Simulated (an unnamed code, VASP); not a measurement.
Given: the input of a run of the unnamed code on TlBr.

input.yaml

```yaml
crystal:
  lattice:
    - [0.0, 3.2738176863, 3.2738176863]
    - [3.2738176863, 0.0, 3.2738176863]
    - [3.2738176863, 3.2738176863, 0.0]
  atoms:
    - { symbol: Tl, position: [0.0, 0.0, 0.0] }
    - { symbol: Br, position: [0.5, 0.5, 0.5] }
hamiltonian:
  xc: pbe
  pseudopotentials: { kind: paw }
kpoints:
  mp_grid: { grid: [7, 7, 7] }
scf:
  occupations: { method: fermi_dirac, width: 0.05 }
output:
  forces: true
  stress: true
  eigenvalues: true
```

Potentials or basis: unnamed-code PAW.

The run is started by

```sh
$ dft run input.yaml --threads 2 --pin off --max-ram 5120MiB --backend cpu --events-out ev --progress --plain --runs-dir out
```

Question: Set up the same calculation for VASP 6.6.1. Potentials there: VASP PAW PBE potentials, release 64 (Tl_d, Br).

Answer: As run (the cutoff follows the program's own potentials):

The input INCAR:

```
SYSTEM = TlBr
PREC     = Accurate       ! precision mode
ENCUT    = 520            ! plane-wave cutoff, eV
EDIFF    = 1E-7           ! SCF threshold, eV
ISMEAR   = -1             ! smearing method
SIGMA    = 0.05           ! smearing width, eV
LREAL    = .FALSE.        ! projectors in reciprocal space
LASPH    = .TRUE.         ! aspherical terms in the spheres
NELM     = 100            ! most SCF steps
ALGO     = Normal         ! electronic algorithm
ISIF     = 2              ! what is computed and relaxed
LWAVE    = .FALSE.        ! write WAVECAR
LCHARG   = .FALSE.        ! write CHGCAR
GGA      = PE             ! functional
NBANDS   = 17             ! bands
```

Contents of KPOINTS:

```
Automatic mesh
0
G
  7 7 7
  0 0 0
```

The input POSCAR:

```
TlBr
1.0
    0.0000000000      3.2738176863      3.2738176863
    3.2738176863      0.0000000000      3.2738176863
    3.2738176863      3.2738176863      0.0000000000
Tl Br
1 1
Direct
    0.0000000000      0.0000000000      0.0000000000
    0.5000000000      0.5000000000      0.5000000000
```

Potentials or basis: VASP PAW PBE potentials, release 64 (Tl_d, Br).

Launch:

```bash
$ cat potpaw_PBE.64/Tl_d/POTCAR potpaw_PBE.64/Br/POTCAR > POTCAR
$ mpirun -np 1 vasp_std > vasp.out
```

Both were run:

|  | VASP | unnamed code | unnamed code less VASP |
| --- | --- | --- | --- |
| gap on the k mesh at the Fermi level (eV) | 2.25 | 2.25 | -0.006 |
| least direct gap on the mesh (eV) | 2.25 | 2.25 | -0.006 |
| pressure (GPa) | 2.1 | 2.1 | +0.03 |

Caveats: spin-orbit coupling is left out, which as a rule narrows the gap of such compounds by several tenths of an eV; an odd mesh through Γ misses points on the zone boundary, where band edges often lie (VASP); odd divisions of the mesh miss points on the zone boundary, where band edges often lie, so the gap on the mesh can be too wide (unnamed code).

Time and hardware:

- unnamed code: 0.86 s of wall time on 2 threads of an Arm Neoverse V1, started by `dft run input.yaml --threads 2 --pin off --max-ram 5120MiB --backend cpu --events-out ev --progress --plain --runs-dir out`.

Each run was timed once on a shared host, so it is rough. A run may also have computed things that aren't shown. The unnamed code was a development build. These times show the scale of the cost.
